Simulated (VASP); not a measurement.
The system is Co2P.

```
Co P
1.0
     5.67000    0.00000    0.00000
     0.00000    3.52000    0.00000
     0.00000    0.00000    6.63800
Co P
8 4
Cartesian
  3.6175 2.6400 3.7837
  2.0525 0.8800 2.8543
  4.8875 0.8800 0.4647
  0.7825 2.6400 6.1733
  3.0051 2.6400 1.1085
  2.6649 0.8800 5.5295
  5.4999 0.8800 4.4275
  0.1701 2.6400 2.2105
  1.4175 2.6400 3.9828
  4.2525 0.8800 2.6552
  1.4175 0.8800 0.6638
  4.2525 2.6400 5.9742
```

| Quantity | Value |
| --- | --- |
| Program | VASP 6.6.1 |
| Task | single point |
| Functional | PBE |
| Potentials or basis | VASP PAW PBE potentials, release 64 (Co, P) |
| Cutoff | 520 eV |
| k mesh | 5 × 8 × 4 |
| Occupations | fermi-dirac, width 0.05 eV |
| Spin | collinear spin, ferromagnetic start |
| Starting moments | [2.0, 2.0, 2.0, 2.0, 2.0, 2.0, 2.0, 2.0, 0.0, 0.0, 0.0, 0.0] μB |

On this cell: pressure -5.2 GPa; largest force 1.592 eV/Å; net moment 2.37 μB per cell; site moments Co +0.22, +0.40; P -0.01 μB; band gap on the k mesh none (metal or under the smearing width).

The same run follows on a disturbed copy (atoms moved at random, drawn with an rms of 0.05 Å):

```
CELL_PARAMETERS angstrom
5.67000 0.00000 0.00000
0.00000 3.52000 0.00000
0.00000 0.00000 6.63800
ATOMIC_POSITIONS crystal
Co 0.63291 0.75960 0.56981
Co 0.35922 0.26142 0.43091
Co 0.86469 0.23395 0.07094
Co 0.14106 0.74613 0.93265
Co 0.53235 0.73590 0.17093
Co 0.47865 0.24851 0.83227
Co 0.96192 0.25241 0.66535
Co 0.02824 0.75118 0.33075
P 0.24846 0.74034 0.59825
P 0.74250 0.24834 0.40569
P 0.24747 0.26447 0.08597
P 0.74254 0.75522 0.89463
```

**Question.** What changes?

**Answer.** The energy (extrapolated to zero smearing) moves by +34.0 meV/atom; pressure -3.5 GPa; largest force 3.027 eV/Å; net moment 2.41 μB per cell; site moments Co +0.20, +0.23, +0.27, +0.18, +0.49, +0.34, +0.60; P -0.01 μB; band gap on the k mesh none (metal or under the smearing width).

Forces on the atoms (eV/Å):
```
Co   0.298 -0.509  0.691
Co  -0.535 -0.884 -1.038
Co  -0.719  0.768  0.640
Co  -0.271  0.750 -1.549
Co  -0.231  0.155  0.006
Co   0.302  0.159 -0.314
Co   0.598 -0.005  0.516
Co  -0.405 -0.061 -0.149
P   -0.461  0.754  1.690
P    0.409  0.390 -2.387
P    0.540 -0.961  2.819
P    0.474 -0.555 -0.926
```

Stress tensor (GPa, compression positive):
```
-4.84 -0.65  0.46
-0.65  0.86 -0.16
 0.46 -0.16 -6.52
```

Caveats: forces of over 1 eV/Å show positions far from the minimum, so gaps and moduli don't describe the material at rest (some runs).

Of two timed runs behind this (PBE single point; inputs of 12 atoms), the shorter needed 18 min of wall time and the longer 53 min, on one MPI rank of Intel Xeon Platinum 8375C (Ice Lake). Launch command: `mpirun -np 1 vasp_std > vasp.out`. The hosts were shared with other jobs.
